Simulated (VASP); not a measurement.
A run of VASP 6.6.1 is set up as follows.

INCAR

```
SYSTEM = Ti3AlC
PREC = Accurate
ENCUT = 900
EDIFF = 1E-6
ISMEAR = -1
SIGMA = 0.05
LREAL = .False.
LASPH = .True.
NELM = 100
ALGO = Fast
ISIF = 2
LWAVE = .False.
LCHARG = .False.
LMAXMIX = 4
GGA = PE
```

The input KPOINTS:

```
Automatic mesh
0
Gamma
  5 5 5
  0 0 0
```

File POSCAR:

```
Ti3AlC
1.0
    4.1699373300      0.0000000000      0.0000000000
    0.0000000000      4.1699373300      0.0000000000
    0.0000000000      0.0000000000      4.1699373300
Ti Al C
3 1 1
Direct
    0.0000000000      0.5000000000      0.5000000000
    0.5000000000      0.0000000000      0.5000000000
    0.5000000000      0.5000000000      0.0000000000
    0.0000000000      0.0000000000      0.0000000000
    0.5000000000      0.5000000000      0.5000000000
```

The input KPOINTS_OPT:

```
path GXMGRX,MR
10
line-mode
reciprocal
 0.0000000000  0.0000000000  0.0000000000  G
 0.0000000000  0.5000000000  0.0000000000  X

 0.0000000000  0.5000000000  0.0000000000  X
 0.5000000000  0.5000000000  0.0000000000  M

 0.5000000000  0.5000000000  0.0000000000  M
 0.0000000000  0.0000000000  0.0000000000  G

 0.0000000000  0.0000000000  0.0000000000  G
 0.5000000000  0.5000000000  0.5000000000  R

 0.5000000000  0.5000000000  0.5000000000  R
 0.0000000000  0.5000000000  0.0000000000  X

 0.5000000000  0.5000000000  0.0000000000  M
 0.5000000000  0.5000000000  0.5000000000  R
```

Potentials or basis: VASP PAW PBE potentials, release 54 (Ti_sv, Al, C).

Launch:

```console
$ cat potpaw_PBE.54/Ti_sv/POTCAR potpaw_PBE.54/Al/POTCAR potpaw_PBE.54/C/POTCAR > POTCAR
$ mpirun -np 1 vasp_std > vasp.out
```

**Question.** Estimate the band gap along the path.

**Answer.** None (metal or under the smearing width).

**Question.** Estimate the pressure.

**Answer.** 1.1 GPa.

Levels at the corners of the path, in eV from the Fermi level:
| point | band 19 | band 20 | band 21 | band 22 | band 23 | band 24 | band 25 |
| --- | --- | --- | --- | --- | --- | --- | --- |
| Γ | -1.84 | -1.54 | -1.54 | -1.54 | 1.32 | 1.32 | 1.32 |
| X | -1.57 | -1.57 | -1.07 | -0.61 | 0.62 | 0.63 | 1.43 |
| X | -1.57 | -1.57 | -1.07 | -0.61 | 0.62 | 0.63 | 1.44 |
| M | -2.34 | -1.64 | 0.09 | 0.09 | 0.41 | 0.41 | 1.12 |
| M | -2.34 | -1.64 | 0.09 | 0.09 | 0.41 | 0.41 | 0.94 |
| Γ | -1.84 | -1.54 | -1.54 | -1.54 | 1.32 | 1.32 | 1.32 |
| Γ | -1.84 | -1.54 | -1.54 | -1.54 | 1.32 | 1.32 | 1.32 |
| R | -1.57 | -1.57 | 0.04 | 0.04 | 0.04 | 0.41 | 0.41 |
| R | -1.57 | -1.57 | 0.04 | 0.04 | 0.04 | 0.41 | 0.41 |
| X | -1.57 | -1.57 | -1.07 | -0.61 | 0.62 | 0.63 | 1.43 |
| M | -2.34 | -1.64 | 0.09 | 0.09 | 0.41 | 0.41 | 0.88 |
| R | -1.57 | -1.57 | 0.04 | 0.04 | 0.04 | 0.41 | 0.41 |

Cost: the PBE band structure behind this (5 atoms in its input) took 3.2 min of wall time on one MPI rank of AMD EPYC 9R45 (Zen 5). The host was shared, so the time is rough.
